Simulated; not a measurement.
# LaSi3Ir (I4mm): reference runs

How does LaSi3Ir come out in PBEsol? The cell is run as given and disturbed.

Everything below comes from runs of the program. Logs are shortened: lines on timing, memory, paths and dates and some standing lists are left out, and cuts for length are marked.

### Step 1. The crystal as given

The structure is tetragonal, space group I4mm (No. 107). Conventional cell: a = 4.278 Å, b = 4.278 Å, c = 9.830 Å, α = 90.00°, β = 90.00°, γ = 90.00°. Ir (site symmetry 4mm) is surrounded by 5 Si at 2.38 to 2.40 Å. La (site symmetry 4mm) has 12 Si at 3.15 to 3.34 Å and 5 Ir at 3.39 Å as nearest neighbours. Si (site symmetry 4mm) is surrounded by 1 Ir at 2.40 Å and 4 Si at 2.60 Å. Around Si (site symmetry 2mm) lie 2 Ir at 2.38 Å and 2 Si at 2.60 Å.

### Step 2. Single point, PBEsol

input.yaml

```yaml
crystal:
  lattice:
    - [-2.139, 2.139, 4.915]
    - [2.139, -2.139, 4.915]
    - [2.139, 2.139, -4.915]
  atoms:
    - { symbol: Ir, position: [0.6553, 0.6553, 0.0] }
    - { symbol: La, position: [0.0, 0.0, 0.0] }
    - { symbol: Si, position: [0.4112, 0.4112, 0.0] }
    - { symbol: Si, position: [0.2615, 0.7615, 0.5] }
    - { symbol: Si, position: [0.7615, 0.2615, 0.5] }
hamiltonian:
  xc: pbesol
  pseudopotentials: { kind: paw }
kpoints:
  mp_grid: { grid: [9, 9, 9] }
scf:
  occupations: { method: fermi_dirac, width: 0.05 }
output:
  forces: true
  stress: true
  eigenvalues: true
  write_density: true
  write_potential: true
  elf: true
  volumetric_format: npy
```

Potentials or basis: built-in PAW.

Command:

```sh
> dft run input.yaml --threads 2 --pin off --max-ram 5632MiB --backend cpu --events-out ev --progress --plain --runs-dir out
```

What it wrote:

```text
Warning: RAYON_NUM_THREADS=2 ignored (pool sized by the plan → 2); use --threads N
Engine: dft, x86_64-unknown-linux-gnu
Pseudopotentials: kind: paw
Pseudopotential: Ir, paw, valence charge 17, recommended cutoff 420 eV (normal), Ir.paw
Pseudopotential: La, paw, valence charge 11, recommended cutoff 420 eV (normal), La.paw
Pseudopotential: Si, paw, valence charge 4, recommended cutoff 420 eV (normal), Si.paw
Functional definition: PBEsol
  exchange = pbesol_x
  correlation = pbesol_c
Crystal: 5 atoms, lattice volume = 89.951 Å³
Basis set: ecut = 420 eV, 1753 PW (Γ), exchange–correlation on 80×80×80 points (8 copies of the dense FFT grid, shifted against one another)
Bands: 25, of which v1, the nominal top of the filled ones, is band 20 counted from 1 (19 counted from 0)
Symmetry: 8 space group operations
Space group: I4mm (ITA 107), of the structure as read, at distance tolerance 4.5e-5 Å
k-points: 75 of 729 (time reversal used)
Non-local potential: Ir, projectors of the file, l = 0: 3, l = 1: 2, l = 2: 2, l = 3: 1
Non-local potential: La, projectors of the file, l = 0: 3, l = 1: 2, l = 2: 2, l = 3: 3
Non-local potential: Si, projectors of the file, l = 0: 2, l = 1: 2, l = 2: 2
PAW form: soft (Blöchl's): semilocal exchange-correlation on the pseudo side does not see the compensation charge
PAW frozen core: Ir, regenerated for the run's functional, and the local potential with it (the file was generated under x = pbe(κ = 0.804, μ = 0.2195149727645171), c = pbe(β = 0.06672455060314922))
PAW frozen core: La, regenerated for the run's functional, and the local potential with it (the file was generated under x = pbe(κ = 0.804, μ = 0.2195149727645171), c = pbe(β = 0.06672455060314922))
PAW frozen core: Si, regenerated for the run's functional, and the local potential with it (the file was generated under x = pbe(κ = 0.804, μ = 0.2195149727645171), c = pbe(β = 0.06672455060314922))
PAW one-centre angular grid: Ir, 590 points (default); XC on 64 Gauss nodes
PAW one-centre angular grid: La, 590 points (default); XC on 64 Gauss nodes
PAW one-centre angular grid: Si, 110 points (default); XC on 64 Gauss nodes
Initial density: superposition of atomic densities (neutral atoms: chi_scale 0, normalization atom), corrected by the library's trained network
Initial wavefunctions: pseudopotential atomic-orbital guess
Functional: x = pbesol(κ = 0.804, μ = 0.12345679012345678), c = pbesol(β = 0.046)
SCF iter   1: F=—  HF=-19829.363059 eV  |F-HF|=—  |Δ(HF+E_count)|=         —  Δρ=4.10e-3  dr2=1.96e-2  ethr=1.77e-3  ⟨swp⟩=5.9  Hψ=8820  notcnv=0
preconditioner: auto → Kerker (q_TF=auto, 2.384 Å⁻¹)  [metal: Δε(μ)=0.029 eV  Ē_g=8.534 eV  σ=0.050 eV  W_gap=0.14  n_scr=14 (ndim 8)  ℏωp=21.4 eV  f_vac=0.000  D(μ)=1.47/eV (n_scr^D=10)]
SCF iter   2: F=—  HF=-19829.361350 eV  |F-HF|=—  |Δ(HF+E_count)|=   1.71e-3  Δρ=2.33e-3  dr2=5.93e-3  ethr=4.91e-5  ⟨swp⟩=2.8  Hψ=3761  notcnv=0  defer=9
SCF iter   3: F=—  HF=-19829.360625 eV  |F-HF|=—  |Δ(HF+E_count)|=   7.26e-4  Δρ=9.86e-4  dr2=1.64e-3  ethr=1.48e-5  ⟨swp⟩=2.1  Hψ=2788  notcnv=0  defer=9
SCF iter   4: F=—  HF=-19829.360347 eV  |F-HF|=—  |Δ(HF+E_count)|=   2.78e-4  Δρ=1.77e-4  dr2=4.18e-5  ethr=4.10e-6  ⟨swp⟩=2.0  Hψ=2548  notcnv=0  defer=9
SCF iter   5: F=—  HF=-19829.360351 eV  |F-HF|=—  |Δ(HF+E_count)|=   4.24e-6  Δρ=6.82e-5  dr2=3.57e-6  ethr=1.04e-7  ⟨swp⟩=2.0  Hψ=3017  notcnv=0  defer=9
SCF iter   6: F=—  HF=-19829.360351 eV  |F-HF|=—  |Δ(HF+E_count)|=   2.84e-7  Δρ=1.12e-5  dr2=2.01e-7  ethr=8.93e-9  ⟨swp⟩=2.5  Hψ=3259  notcnv=0  defer=8
SCF iter   7: F=-19829.360351 eV  HF=-19829.360351 eV  |F-HF|=6.89e-9  |Δ(HF+E_count)|=   3.56e-8  Δρ=2.95e-6  dr2=1.26e-8  ethr=2.50e-10  ⟨swp⟩=11.0  Hψ=13727  notcnv=0
SCF 1 converged in 7 iterations: F = -19829.360351 eV  dr2 = 1.26e-8
SCF converged after 7 iterations
Free energy (F): -19829.360351 eV
Harris-Foulkes:  -19829.360351 eV  (|F-HF|=6.89e-9)
Internal energy: -19829.347687 eV  (E = F + TS)
E sigma→0 (E₀):  -19829.354019 eV
Entropy (-TS):   -0.012664 eV (-2.533 meV/atom)
Fermi energy:    13.434552 eV
--- Per-component energies (eV) ---
  E_band       = -210.835676
  E_kinetic    = 942.565883
  E_local      = -2502.574041  (includes V_loc(G=0)·N_el)
  E_nonlocal   = 249.510105
  E_hartree    = 1000.274733
  E_xc         = -573.467250
  E_vxc        = -593.448085  (∫ρ·V_xc dr)
  E_paw        = -15914.390234  (= ΣΔE_a)
  E_vpaw       = -307.435311  (= ΣTr[D̂ρ^β])
  E_aug_tail   = 0.000091  (compensation charges beyond the density's cutoff)
  E_ewald      = -3031.796450
  E_core_change = 0.529476  (= ΣΔE_core)
  E_smearing   = -0.012664  (= −TS)
  E_closure    = -0.000000  (closes the sum)
  Σ components = -19829.360351   (vs F -19829.360351, Δ=0.00e0)
--- Forces (eV/Å), atoms counted from 1 ---
  atom   1  Ir     0.00000000     0.00000000    -0.30935015
  atom   2  La     0.00000000    -0.00000000    -0.10269203
  atom   3  Si    -0.00000000     0.00000000     0.21973083
  atom   4  Si    -0.00000000    -0.00000000     0.09614861
  atom   5  Si     0.00000000     0.00000000     0.09614861
  max |Σ_I F_I| component: 1.41e-5 eV/Å
--- Stress (GPa, compression-positive) ---
       -1.423246       0.000000      -0.000000
        0.000000      -1.423246       0.000000
       -0.000000       0.000000      -1.914794
  P = ⅓ Tr σ = -1.5871 GPa (-15.871 kbar)
--- Band table (eV; the first three rows and the last of 75) ---
  k-point 0: bands = ["-78.7632", "-35.6829", "-35.6829", "-35.6468", "-18.8465", "-2.8323", "-2.5640", "-2.5640", "1.5817", "6.6540", "6.7097", "8.1952", "8.1952", "9.2568", "10.1230", "10.2521", "10.7062", "11.7662", "11.7662", "13.5414", "13.5414", "14.6194", "15.2955", "15.5907", "15.6866"]
  k-point 1: bands = ["-78.7632", "-35.6831", "-35.6831", "-35.6467", "-18.8423", "-2.8220", "-2.6276", "-2.5997", "1.8348", "6.2962", "6.6725", "7.9116", "8.3409", "9.6076", "10.1240", "10.5623", "10.5784", "11.8919", "12.0036", "12.4787", "13.3074", "14.7770", "15.4475", "15.6564", "15.6629"]
  k-point 2: bands = ["-78.7632", "-35.6838", "-35.6838", "-35.6465", "-18.8318", "-2.8104", "-2.7391", "-2.6884", "2.4880", "5.6686", "6.4532", "7.8196", "8.7084", "9.4177", "9.7870", "10.4601", "11.0757", "11.3824", "11.9643", "12.3928", "13.5977", "15.1435", "15.5571", "15.6587", "15.6637"]
  k-point 74: bands = ["-78.7632", "-35.6832", "-35.6829", "-35.6468", "-18.8418", "-3.0222", "-2.6220", "-2.5656", "2.7122", "5.2321", "6.2926", "8.4999", "8.6503", "8.7898", "10.2120", "10.5130", "10.8696", "11.4579", "13.2804", "13.9623", "14.2300", "14.9330", "15.0078", "15.3835", "15.6286"]
```

It took 10 s on 2 threads of Intel Xeon Platinum 8375C at 2.90GHz (Ice Lake), shared host; peak memory 0.54 GiB.

What came out:

- Free energy: -19829.3604 eV
- Pressure: -1.6 GPa
- Largest force: 0.309 eV/Å
- Band gap on the k mesh: none (metal or under the smearing width)

Forces on the atoms (eV/Å):
```
Ir   0.000  0.000 -0.309
La   0.000  0.000 -0.103
Si   0.000  0.000  0.220
Si   0.000  0.000  0.096
Si   0.000  0.000  0.096
```

Stress tensor (GPa, compression positive):
```
-1.42  0.00  0.00
 0.00 -1.42  0.00
 0.00  0.00 -1.91
```

Caveat: the PAW data sets come from PBE, with cores solved anew for the run's functional, which leaves a small shift of forces and pressure. Spin-orbit coupling is left out, which matters for the levels of Ir, La.

### Step 3. Single point, PBEsol (atoms moved at random, drawn with an rms of 0.05 Å)

input.yaml

```yaml
crystal:
  lattice:
    - [-2.139, 2.139, 4.915]
    - [2.139, -2.139, 4.915]
    - [2.139, 2.139, -4.915]
  atoms:
    - { symbol: Ir, position: [0.65579, 0.647683, -0.009148] }
    - { symbol: La, position: [-0.005412, 0.000516, -0.002851] }
    - { symbol: Si, position: [0.410877, 0.416326, 0.000191] }
    - { symbol: Si, position: [0.252101, 0.770446, 0.500974] }
    - { symbol: Si, position: [0.75035, 0.258586, 0.494138] }
hamiltonian:
  xc: pbesol
  pseudopotentials: { kind: paw }
kpoints:
  mp_grid: { grid: [9, 9, 9] }
scf:
  occupations: { method: fermi_dirac, width: 0.05 }
output:
  forces: true
  stress: true
  eigenvalues: true
  write_density: true
  write_potential: true
  elf: true
  volumetric_format: npy
```

Potentials or basis: built-in PAW.

Command:

```sh
> dft run input.yaml --threads 2 --pin off --max-ram 5632MiB --backend cpu --events-out ev --progress --plain --runs-dir out
```

Wall time 47 s (2 threads of Intel Xeon Platinum 8375C at 2.90GHz (Ice Lake), shared host); peak memory 0.96 GiB.

Results (log left out):

```yaml
Free_energy: -19829.3214 eV
Pressure: -0.8 GPa
Largest_force: 0.982 eV/Å
Band_gap_on_the_k_mesh: none (metal or under the smearing width)
```

Forces on the atoms (eV/Å):
```
Ir   0.658 -0.430 -0.588
La  -0.047  0.028 -0.168
Si  -0.058 -0.040 -0.080
Si  -0.087  0.430  0.273
Si  -0.466  0.013  0.563
```

Stress tensor (GPa, compression positive):
```
-0.35  0.07 -1.02
 0.07 -0.95  0.64
-1.02  0.64 -1.18
```

Levels at points of the mesh, in eV from the Fermi level:
| k point | band 17 | band 18 | band 19 | band 20 | band 21 | band 22 | band 23 | band 24 |
| --- | --- | --- | --- | --- | --- | --- | --- | --- |
| (0.00, 0.00, 0.00) | -2.75 | -1.68 | -1.66 | 0.05 | 0.11 | 1.27 | 1.81 | 2.17 |

Caveat: the PAW data sets come from PBE, with cores solved anew for the run's functional, which leaves a small shift of forces and pressure. Spin-orbit coupling is left out, which matters for the levels of Ir, La.
